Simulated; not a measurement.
Crystal: MnRh.

```
CELL_PARAMETERS angstrom
2.77893 0.00000 0.00000
0.00000 2.77893 0.00000
0.00000 0.00000 3.56000
ATOMIC_POSITIONS crystal
Rh 0.50000 0.50000 0.50000
Mn 0.00000 0.00000 0.00000
```

Base run:

```yaml
Program: an electronic-structure code
Functional: revPBE
Potentials_or_basis: all-electron LAPW, scalar-relativistic
Cutoff: 273 eV (chosen from the basis error)
Basis_error_allowed: 0.001 eV/atom
k_mesh: 7 × 7 × 6
Occupations: fermi-dirac, width 0.05 eV
Spin: collinear spin, ferromagnetic start
Starting_moments: "[0.6, 4.0] μB"
```

Its results: pressure 3.9 GPa; net moment 3.38 μB per cell; site moments Rh +0.06; Mn +3.30 μB.

Problem. The run is repeated on the same cell with these changes: functional from revPBE to BLYP. What comes out?

Solution. Pressure 7.5 GPa; net moment 3.19 μB per cell; site moments Rh +0.07; Mn +3.11 μB.

Caveats: the k mesh is thin for a metal, which can move the energy by tens of meV per atom.

Wall-clock times with 2 atoms in the input: revPBE band structure, 44 s; BLYP band structure, 50 s. They ran on 2 threads of AMD EPYC (Zen 3). Each time covers all that its run computed. The hosts were shared, and the program was a development build.
